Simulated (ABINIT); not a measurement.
The system is TiAu.

```
Au Ti
1.0
     3.25400    0.00000    0.00000
     0.00000    3.25400    0.00000
     0.00000    0.00000    3.25400
Au Ti
1 1
Direct
  0.00000 0.00000 0.00000
  0.50000 0.50000 0.50000
```

Measurements of this composition are mostly on another form, of space group No. 51.

```yaml
Program: ABINIT 10.8.3 (patched build)
Task: single point
Functional: PBE
Potentials_or_basis: JTH PAW PBE v2.0
Cutoff: 544 eV
k_mesh: 8 × 8 × 8
Occupations: fermi-dirac, width 0.05 eV
Spin: no spin polarisation
```

On this cell: pressure 1.3 GPa; largest force zero by symmetry; band gap on the k mesh none (metal or under the smearing width).

The same run follows on a disturbed copy (atoms moved at random, drawn with an rms of 0.05 Å):

```
Au Ti
1.0
     3.25400    0.00000    0.00000
     0.00000    3.25400    0.00000
     0.00000    0.00000    3.25400
Au Ti
1 1
Direct
  0.00425 0.98622 0.00739
  0.50773 0.50290 0.50176
```

What does the disturbed cell give?

The energy (extrapolated to zero smearing) moves by +2.4 meV/atom; pressure 1.4 GPa; largest force 0.163 eV/Å; band gap on the k mesh none (metal or under the smearing width).

Forces in eV/Å, atoms in the order of the input:
```
Au   0.033  0.151 -0.052
Ti  -0.033 -0.151  0.052
```

Stress tensor (GPa, compression positive):
```
 1.38  0.03 -0.02
 0.03  1.37 -0.06
-0.02 -0.06  1.39
```

Timing: of two timed runs behind this (PBE single point; inputs of 2 atoms), the shorter took 39 s of wall time and the longer 4.1 min, on one thread of Arm Neoverse V1. Launch command: `abinit run.abi > log 2>&1`. The hosts were shared, so the times are rough.
